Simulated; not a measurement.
**Settings and field gradients in K2CaC2O6**

Cell: a structure deposited in the COD.

Space group R-3m:H (No. 166); a = 5.3822, c = 18.1560 Å, γ = 120.00°.

| site | Wyckoff | site symmetry | x | y | z |
| --- | --- | --- | --- | --- | --- |
| K | 6c | 3m | 0.0000 | 0.0000 | 0.2093 |
| Ca | 3a | -3m | 0.0000 | 0.0000 | 0.0000 |
| C | 6c | 3m | 0.0000 | 0.0000 | 0.5883 |
| O | 18h | .m | 0.1378 | 0.8622 | 0.5875 |

One atom of each set is listed; the run and its k-mesh use a cell of 11 atoms with edges of 6.80, 6.80, 6.80 Å.

Reference run. All values are calculated (DFT, PBE, plane waves and PAW, scalar-relativistic, 420 eV cutoff, Γ-centred 5×5×5 k-points, Fermi–Dirac smearing 0.02 eV), not measured.

It gives V_zz (10²¹ V/m²) O -11.80 (η 0.99), C 2.64 (η 0.00), K 2.20 (η 0.00), among others. Each of these runs changes the input as listed (caps on SCF iterations aside):

A. scf.lower_state_search: not typed → off; basis.ecutwfc: not typed → 800 eV
B. hamiltonian.xc: pbe → rpbe

(1) How does each run end, and how far do the gradients move?

Answers

(1) 

```json
{"run": "A", "O V_zz (η)": "-11.81 (0.99)", "C V_zz (η)": "2.66 (0.00)", "K V_zz (η)": "2.19 (0.00)", "largest change of a gradient tensor, all atoms": "0.03", "note": "converged"}
{"run": "B", "O V_zz (η)": "-11.90 (1.00)", "C V_zz (η)": "2.63 (0.00)", "K V_zz (η)": "2.22 (0.00)", "largest change of a gradient tensor, all atoms": "0.16", "note": "converged"}
```

Run B moves them most, on O (V_zz from -11.80 to -11.90).

In run A the shift comes from basis.ecutwfc: the other keys steer the path to self-consistency or leave the density as it is.

On the reference run: At this cell the principal stresses reach 5 GPa in size with PBE, which can matter for small gradients. The largest force is 0.8 eV/Å, so the atoms aren't at the calculated equilibrium and relaxing them would move these values.

Time and hardware: 3 timed runs behind this (inputs of 11 atoms) needed 13 to 31 s of wall time each, on one thread of Arm Neoverse V1. Launch command: `dft run input.yaml --threads 1 --pin off --max-ram 2560MiB --backend cpu --events-out ev --progress --plain --runs-dir out`. The hosts were shared with other jobs. The program was a development build.
